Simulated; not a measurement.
**Calculated 39K NMR of the central transition for KAlH₄**

Cell: a Materials Project structure (computed, not necessarily an observed phase).

Space group Pnma (No. 62); a = 8.7681, b = 5.7201, c = 7.2713 Å.

```csv
site,Wyckoff,site symmetry,x,y,z
K,4c,.m.,0.8235,0.7500,0.8346
Al,4c,.m.,0.5688,0.2500,0.8206
H9,8d,1,0.9221,0.9794,0.1892
H17,4c,.m.,0.7159,0.2500,0.9557
H21,4c,.m.,0.0900,0.7500,0.4340
```

One atom of each set is listed.

Level of theory: DFT, r2SCAN, plane waves and PAW, scalar-relativistic, 500 eV cutoff, Γ-centred 3×5×4 k-points, Fermi–Dirac smearing 0.02 eV.

39K has I = 3/2 and Q = 60.30 mb (Pyykkö 2018); at 35.2 T its Larmor frequency is ν₀ = 70.0 MHz. Only the quadrupole interaction is simulated: positions count from each site's isotropic chemical shift, and J coupling is left out, as are shift anisotropy and dipolar coupling, which fast spinning averages.

Simulated pattern of one K site (fast magic-angle spinning, Gaussian broadening 0.02 kHz):

| offset (kHz) | height |
| --- | --- |
| -1.036 | 0 |
| -0.990 | 4 |
| -0.943 | 8 |
| -0.897 | 8 |
| -0.851 | 9 |
| -0.805 | 17 |
| -0.759 | 26 |
| -0.712 | 29 |
| -0.666 | 32 |
| -0.620 | 37 |
| -0.574 | 49 |
| -0.528 | 100 |
| -0.481 | 72 |
| -0.435 | 67 |
| -0.389 | 69 |
| -0.343 | 87 |
| -0.297 | 76 |
| -0.250 | 58 |
| -0.204 | 50 |
| -0.158 | 45 |
| -0.112 | 41 |
| -0.066 | 38 |
| -0.019 | 13 |
| 0.027 | 0 |

Task: Which |C_Q| and η does the pattern imply?

Result: The pattern spans 0.965 kHz before broadening and its centre of gravity is at -0.416 kHz, which fixes P_Q; the places of the horns and steps fix η. That gives P_Q = 1.08 MHz, |C_Q| = 1.03 MHz and η = 0.56. The sign of C_Q can't be read from the pattern.

Run time: the run behind this (24 atoms in its input) took 63 s of wall time on one thread of Arm Neoverse V2. Launch command: `dft run input.yaml --threads 1 --pin off --max-ram 2560MiB --backend cpu --events-out ev --progress --plain --runs-dir out`. The host was shared with other jobs. The program was a development build.
